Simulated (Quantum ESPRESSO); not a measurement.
## TaSe2 under changes of volume

One of the cells (22.981 Å³/atom); the others are scaled copies at fixed shape and fractional positions:

```
Ta Se
1.0
     1.72425    0.99550    6.69404
    -1.72425    0.99550    6.69404
     0.00000   -1.99100    6.69404
Ta Se
1 2
Direct
  0.99994 0.99994 0.99994
  0.58417 0.58417 0.58417
  0.74889 0.74889 0.74889
```

Measurements of this composition are mostly on another form, of space group No. 194.

```yaml
Program: Quantum ESPRESSO 7.5
Functional: LDA
Potentials_or_basis: GBRV 1.5 LDA
Cutoff: 762 eV
Density_cutoff: 6095 eV
k_mesh: 9 × 9 × 9
Occupations: fermi-dirac, width 0.05 eV
Spin: no spin polarisation
```

```csv
volume (Å³/atom),energy over the lowest point (meV/atom),pressure (GPa)
22.043,0.06,1.3
22.512,0.00,-1.2
22.981,6.78,-3.4
23.449,?,?
23.918,38.04,-7.1
```

What does the run at 23.449 Å³/atom give?

Energy over the lowest point 19.67 meV/atom; pressure -5.4 GPa.

Worked out: A Birch-Murnaghan fit of order 2 (a polynomial in V^(-2/3)) to the other rows has its minimum at 22.28 Å³/atom with B0 = V·E''(V) = 116 GPa at fixed shape and positions, which overstates the stiffness. It gives 19.63 meV/atom at 23.449 Å³/atom, against the run's 19.67, and -dE/dV = -5.4 GPa, against -5.4.

Energies are extrapolated to zero smearing.

Timing: 5 timed runs behind this (LDA single point; inputs of 3 atoms) needed 4.8 to 6.6 min of wall time each (median 5.2 min), on 2 MPI ranks of AMD EPYC 7571. Launch command: `OMP_NUM_THREADS=1 mpirun -n 2 pw.x -nk 2 -in pw.in > pw.out`. The hosts were shared, so the times are rough.
